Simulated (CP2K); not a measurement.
# NiO under changes of volume

One of the cells (9.076 Å³/atom); the others are scaled copies at fixed shape and fractional positions:

```
Ni O
1.0
     2.94991    0.00000    0.00000
     1.47496    2.55470    0.00000
     1.47496    0.85157    2.40859
Ni O
1 1
Cartesian
  0.0000 0.0000 0.0000
  2.9499 1.7031 1.2043
```

| Property | Result |
| --- | --- |
| Program | CP2K 2026.2 |
| Functional | PBE |
| Potentials or basis | GTH_POTENTIALS Ni GTH-PBE-q18; POTENTIAL_UZH O GTH-PBE-q6; TZVP-MOLOPT-SR-GTH, TZVP-MOLOPT-PBE-GTH basis |
| Density cutoff | 8163 eV |
| k mesh | 11 × 11 × 11 |
| Occupations | fermi-dirac, width 0.05 eV |
| Spin | collinear spin, ferromagnetic start |
| Starting moments | [1.0, 0.0] μB |

```tsv
volume (Å³/atom)	energy over the lowest point (meV/atom)	pressure (GPa)	moment (μB per cell)
8.531	?	?	?
8.713	42.43	18.3	1.86
8.894	24.41	13.4	1.89
9.076	11.60	9.0	1.92
9.257	3.58	4.9	1.94
9.439	0.00	1.2	1.96
9.620	0.49	-2.2	1.97
```

**Question.** What does the run at 8.531 Å³/atom give?

**Answer.** Energy over the lowest point 66.29 meV/atom; pressure 23.7 GPa; moment 1.82 μB per cell.

Worked out: A Birch-Murnaghan fit of order 3 (a polynomial in V^(-2/3)) to the other rows has its minimum at 9.51 Å³/atom with B0 = V·E''(V) = 182 GPa and B' = 3.3. It gives 66.23 meV/atom at 8.531 Å³/atom, against the run's 66.29, and -dE/dV = 23.6 GPa, against 23.7. A parabola through the other rows of the moment, of slope 0.219 μB per Å³/atom there, extrapolates to 1.82 μB, against the run's 1.82.

Energies are extrapolated to zero smearing.

Caveats: the basis of atomic orbitals isn't converged, which shifts pressures, moduli and gaps; a cell with one magnetic atom can't hold antiferromagnetic order, which such compounds often take.

Run times: 7 timed runs behind this (PBE single point; inputs of 2 atoms) needed 3.3 to 5 min of wall time each (median 4.2 min), on 2 threads of Arm Neoverse V1. Launch command: `OMP_NUM_THREADS=2 cp2k.psmp -i nio_eos.inp -o nio_eos.out`. The hosts were shared with other jobs.
